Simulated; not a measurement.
## Debugging a calculation of AlNi₃

Someone meant to compute AlNi₃ with PBE, plane waves and PAW and wrote this input.

```yaml
crystal:
  lattice:
    - [5.0091156652, 0.0, 0.0]
    - [-2.5045578326, 4.3380214166, 0.0]
    - [0.0, 0.0, 4.04025638]
  atoms:
    - { symbol: Al, position: [0.6666666667, 0.3333333333, 0.25] }
    - { symbol: Al, position: [0.3333333333, 0.6666666667, 0.75] }
    - { symbol: Ni, position: [0.32852, 0.16426, 0.75], spin: -0.22 }
    - { symbol: Ni, position: [0.83574, 0.16426, 0.75], spin: -0.22 }
    - { symbol: Ni, position: [0.83574, 0.67148, 0.75], spin: -0.22 }
    - { symbol: Ni, position: [0.67148, 0.83574, 0.25], spin: -0.22 }
    - { symbol: Ni, position: [0.16426, 0.83574, 0.25], spin: -0.22 }
    - { symbol: Ni, position: [0.16426, 0.32852, 0.25], spin: -0.22 }
basis:
  ecutwfc: 420
kpoints:
  mp_grid: { grid: [12, 12, 10] }
hamiltonian:
  xc: pbe
scf:
  occupations: { method: gaussian, width: 0.1 }
  max_iter: 2
  convergence: { accept_max_iter: true }
  initial_density: { chi_scale: 0, normalization: atom }
output:
  forces: true
  stress: true
  eigenvalues: true
  populations: true
magnetization:
  spin_polarized: true
```

Command:

```bash
dft run input.yaml --threads 2 --pin off --max-ram 5120MiB --backend cpu --events-out ev --progress --plain --runs-dir out
```

From the log (HF is the Harris–Foulkes energy, dr2 the density residual in eV):

```text
Warning: output.stress: scf.convergence.accept_max_iter lets an SCF close with its threshold on dr2 unmet. What such a close leaves in the stress no threshold then bounds, and a free energy that looks settled does not show it. To mend it, remove scf.convergence.accept_max_iter
Pseudopotential: Al, paw, valence charge 3, recommended cutoff 420 eV (normal)
Pseudopotential: Ni, paw, valence charge 18, recommended cutoff 420 eV (normal)
Crystal: 8 atoms, lattice volume = 87.793 Å³
Basis set: ecut = 420 eV, 1687 PW (Γ), exchange–correlation on 72×72×60 points (8 copies of the dense FFT grid, shifted against one another)
Bands: 70, of which v1, the nominal top of the filled ones, is band 57 counted from 1 (56 counted from 0)
Symmetry: 24 space group operations
Space group: P63/mmc (ITA 194), of the structure as read, at distance tolerance 4.4e-5 Å
k-points: 114 of 1440
Initial density: superposition of atomic densities
Starting moments: Σ|m| = 1.32 μB on 6 of 8 sites
SCF iter   1: HF=-36110.115913 eV  Δρ=5.56e-2 (↑5.56e-2 ↓2.63e-2) dr2=3.28e0  dr2_m=1.98e-1  M=-1.666 μB ∫|m|=1.869 μB
spin=Collinear: Kerker preconditioning applied to the charge; magnetization (m = ρ↑ − ρ↓) channel mixes plain (no charge-response kernel on spin).
SCF iter   2: F=-36105.394263 eV  HF=-36118.780924 eV  Δρ=9.47e-2 (↑9.47e-2 ↓6.32e-2) dr2=1.53e1  dr2_m=2.25e-1  M=-0.500 μB ∫|m|=0.701 μB
stopped at the declared iteration budget: scf.max_iter = 2 spent with dr2 = 1.5e1 eV against the standard gate 1.0e-7 eV (scf.convergence.accept_max_iter; the run is reported unconverged — every observable carries the unconverged density's error)
SCF 1 stopped at its iteration budget after 2 iterations (unconverged): F = -36105.394263 eV  dr2 = 1.53e1
SCF stopped at the declared iteration budget after 2 iterations (unconverged)
Magnetization: -0.4999 μB (56.7501 up, 57.2499 down)
Absolute magnetization: 0.7021 μB (∫|ρ↑−ρ↓|, with the PAW one-centre terms)
Per-site moments (μB) at R_I (Å): [(0.0095, 1.0298), (0.0095, 1.0298), (-0.0980, 1.0182), (-0.0980, 1.0182), (-0.0980, 1.0182), (-0.0980, 1.0182), (-0.0980, 1.0182), (-0.0980, 1.0182)]
Free energy (F): -36105.394263 eV
E sigma→0 (E₀):  -36105.377072 eV
Entropy (-TS):   -0.034383 eV (-4.298 meV/atom)
Fermi energy:    15.416522 eV
--- Forces (eV/Å), atoms counted from 1 ---
  atom   1  Al     0.00000000    -0.00000000     0.00000000
  atom   2  Al     0.00000000     0.00000000    -0.00000000
  atom   3  Ni    -0.28666349    -0.16550524    -0.00000000
  atom   4  Ni     0.28666349    -0.16550524    -0.00000000
  atom   5  Ni     0.00000000     0.33101048     0.00000000
  atom   6  Ni     0.28666349     0.16550524     0.00000000
  atom   7  Ni    -0.28666349     0.16550524     0.00000000
  atom   8  Ni     0.00000000    -0.33101048    -0.00000000
--- Stress (GPa, compression-positive) ---
       30.197216      -0.000000       0.000000
       -0.000000      30.197216       0.000000
        0.000000       0.000000      30.897558
  P = ⅓ Tr σ = 30.4307 GPa (304.307 kbar)
```

Question: What is the cause?
A. Cartesian positions typed as fractional ones
B. An unconverged density accepted at the iteration limit
C. A cutoff far under the potentials' need
D. No empty bands beside a smearing
E. One k-point for a metal

Answer: B. The numbers come from a density that isn't self-consistent. The cure is a higher limit and no acceptance.

Mended input, as a difference (which also takes the starting density and starting moments of the reference run):

```diff
 crystal:
   atoms:
-    - { symbol: Ni, position: [0.32852, 0.16426, 0.75], spin: -0.22 }
-    - { symbol: Ni, position: [0.83574, 0.16426, 0.75], spin: -0.22 }
-    - { symbol: Ni, position: [0.83574, 0.67148, 0.75], spin: -0.22 }
-    - { symbol: Ni, position: [0.67148, 0.83574, 0.25], spin: -0.22 }
-    - { symbol: Ni, position: [0.16426, 0.83574, 0.25], spin: -0.22 }
-    - { symbol: Ni, position: [0.16426, 0.32852, 0.25], spin: -0.22 }
+    - { symbol: Ni, position: [0.32852, 0.16426, 0.75], spin: -0.21 }
+    - { symbol: Ni, position: [0.83574, 0.16426, 0.75], spin: -0.21 }
+    - { symbol: Ni, position: [0.83574, 0.67148, 0.75], spin: -0.21 }
+    - { symbol: Ni, position: [0.67148, 0.83574, 0.25], spin: -0.21 }
+    - { symbol: Ni, position: [0.16426, 0.83574, 0.25], spin: -0.21 }
+    - { symbol: Ni, position: [0.16426, 0.32852, 0.25], spin: -0.21 }
 scf:
-  max_iter: 2
-  convergence: { accept_max_iter: true }
-  initial_density: { chi_scale: 0, normalization: atom }
```

The mended run converges, with site moments (μB) Ni -0.20 (×6), no gap.

The mended run took 2.7 min on 2 threads of Intel(R) Xeon(R) Processor @ 2.50GHz (Skylake/Cascade Lake), on a shared host, peak memory 1.1 GiB.